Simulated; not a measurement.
All cells below were computed with PBE (plane-wave PAW, no spin polarisation, atoms fixed as given).

**Question.** Which of them gave these results: no gap, pressure -7.9 GPa, largest force 0.00 eV/Å, largest positive Bader charge +1.27 e?
A.
ZnPd (420 eV, 8×8×10 mesh on the cell that ran, as a rule the primitive one, fermi-dirac 0.1 eV)
Space group P4/mmm (No. 123). a = 2.900 Å, b = 2.900 Å, c = 3.347 Å, α = 90.00°, β = 90.00°, γ = 90.00°
| atom | site | symmetry | x | y | z |
| --- | --- | --- | --- | --- | --- |
| Zn | 1d | 4/mmm | 0.5000 | 0.5000 | 0.5000 |
| Pd | 1a | 4/mmm | 0.0000 | 0.0000 | 0.0000 |
B.
Ba2CaMoO6 (420 eV, 5×5×5 mesh on the cell that ran, as a rule the primitive one, gaussian 0.0175 eV)
Space group Fm-3m (No. 225). a = 8.506 Å, b = 8.506 Å, c = 8.506 Å, α = 90.00°, β = 90.00°, γ = 90.00°
```json
{"atom": "Ba", "site": "8c", "symmetry": "-43m", "x": "0.2500", "y": "0.7500", "z": "0.7500"}
{"atom": "Ca", "site": "4a", "symmetry": "m-3m", "x": "0.0000", "y": "0.0000", "z": "0.0000"}
{"atom": "Mo", "site": "4b", "symmetry": "m-3m", "x": "0.5000", "y": "0.0000", "z": "0.0000"}
{"atom": "O", "site": "24e", "symmetry": "4m.m", "x": "0.2719", "y": "0.0000", "z": "0.0000"}
```
C.
ScCl (420 eV, 10×10×10 mesh on the cell that ran, as a rule the primitive one, fermi-dirac 0.1 eV)
Space group Fm-3m (No. 225). a = 5.799 Å, b = 5.799 Å, c = 5.799 Å, α = 90.00°, β = 90.00°, γ = 90.00°
| atom | site | symmetry | x | y | z |
| --- | --- | --- | --- | --- | --- |
| Sc | 4a | m-3m | 0.0000 | 0.0000 | 0.0000 |
| Cl | 4b | m-3m | 0.5000 | 0.0000 | 0.0000 |

**Answer.** C. The others gave ZnPd: no gap, 3.7 GPa; Ba2CaMoO6: gap 2.12 eV, -2.2 GPa.

Origins: ScCl, a known structure type with other elements, at an estimated volume; ZnPd, a database entry at a rescaled volume; Ba2CaMoO6, a database entry at a rescaled volume. Caveats for one or more cells: many states at the Fermi level without spin polarisation, so a magnetic state may lie lower.

Time and hardware: 3 timed runs behind this (inputs of 2 to 10 atoms) needed 28 to 58 s of wall time each, on one thread (processor not recorded). The program was a development build.
